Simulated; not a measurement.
Set up this calculation, as the native input.

| Quantity | Value |
| --- | --- |
| Task | elastic constants |
| Functional | PBEsol |
| Potentials or basis | built-in PAW |
| Cutoff | 420 eV (not typed: the program's choice for these potentials) |
| k mesh | 10 × 10 × 10 |
| Occupations | fermi-dirac, width 0.05 eV |
| Spin | collinear spin, ferromagnetic start |
| Starting moments | [0.0, 1.0, 1.0, 1.0] μB |
| Atoms under strain | clamped |

TaNi3:

```
Ta Ni
1.0
    -1.81350    1.81350    3.72750
     1.81350   -1.81350    3.72750
     1.81350    1.81350   -3.72750
Ta Ni
1 3
Cartesian
  0.0000 0.0000 0.0000
  0.0000 0.0000 3.7275
  1.8135 0.0000 1.8638
  0.0000 1.8135 1.8638
```

The input as run:

input.yaml

```yaml
crystal:
  lattice:
    - [-1.8135, 1.8135, 3.7275]
    - [1.8135, -1.8135, 3.7275]
    - [1.8135, 1.8135, -3.7275]
  atoms:
    - { symbol: Ta, position: [0.0, 0.0, 0.0] }
    - { symbol: Ni, position: [0.5, 0.5, 0.0], spin: 1.0 }
    - { symbol: Ni, position: [0.25, 0.75, 0.5], spin: 1.0 }
    - { symbol: Ni, position: [0.75, 0.25, 0.5], spin: 1.0 }
hamiltonian:
  xc: pbesol
  pseudopotentials: { kind: paw }
magnetization:
  spin_polarized: true
kpoints:
  mp_grid: { grid: [10, 10, 10] }
scf:
  occupations: { method: fermi_dirac, width: 0.05 }
output:
  forces: true
  stress: true
elastic:
  mode: clamped_ion
  stencil: two_point
```

Potentials or basis: built-in PAW.

Run with:

```bash
$ dft run input.yaml --threads 2 --pin off --max-ram 5632MiB --backend cpu --events-out ev --progress --plain --runs-dir out
```

Results of the run:

* Pressure: -6.8 GPa
* Band gap on the k mesh: none (metal or under the smearing width)
* Net moment: 0.00 μB per cell
* Absolute moment: 0.00 μB per cell
* Voigt bulk modulus: 215 GPa

Caveat: the cell is more than 3 GPa from zero pressure, which shifts response properties; elastic constants of metals need much finer meshes, so these are rough; the PAW data sets come from PBE, with cores solved anew for the run's functional, which leaves a small shift of forces and pressure.

It took 2.2 min on 2 threads of Arm Neoverse V2, on a shared host, peak memory 1 GiB.
